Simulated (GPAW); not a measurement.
AlCu3 in GPAW: the effect of strain biaxial xy

AlCu3:

```
Cu Al
1.0
     0.00000    2.77249    2.88801
     2.77249    0.00000    2.88801
     2.77249    2.77249    0.00000
Cu Al
3 1
Cartesian
  4.1587 4.1587 4.3320
  1.3862 1.3862 1.4440
  2.7725 2.7725 2.8880
  0.0000 0.0000 0.0000
```

The cell comes from a database or a generator and needn't be the stable form of this composition.

Alike in all runs:

```yaml
Program: GPAW 26.7.0
Task: single point
Functional: PBEsol
Potentials_or_basis: PAW data sets generated in the run's folder for this functional
Cutoff: 600 eV
Basis: pw
k_mesh: 8 × 8 × 8
Occupations: fermi-dirac, width 0.05 eV
Spin: no spin polarisation
Maxiter: 150
```

```tsv
strain biaxial xy	pressure (GPa)
-0.04	15.8
-0.02	7.5
-0.01	3.9
0	0.7
0.01	-2.2
0.02	?
0.04	-9.2
```

Question: What does the run with strain biaxial xy 0.02 give?

Answer: Pressure -4.8 GPa.

Worked out: A parabola through the other rows of the pressure, of slope -246 GPa per unit of strain biaxial xy there, gives -4.9 GPa, against the run's -4.8.

Caveats: with these Cu and Au data sets, volumes or pressures lay over 1.5 % or 2 GPa off other programs in two to four cells of ten; the density grid can change from cell to cell, which puts small steps into energies and stress.

Run times: 7 timed runs behind this (PBEsol single point; inputs of 4 atoms) took 49 to 94 s of wall time each (median 91 s), on one thread of Arm Neoverse V1. The hosts were shared, so the times are rough.
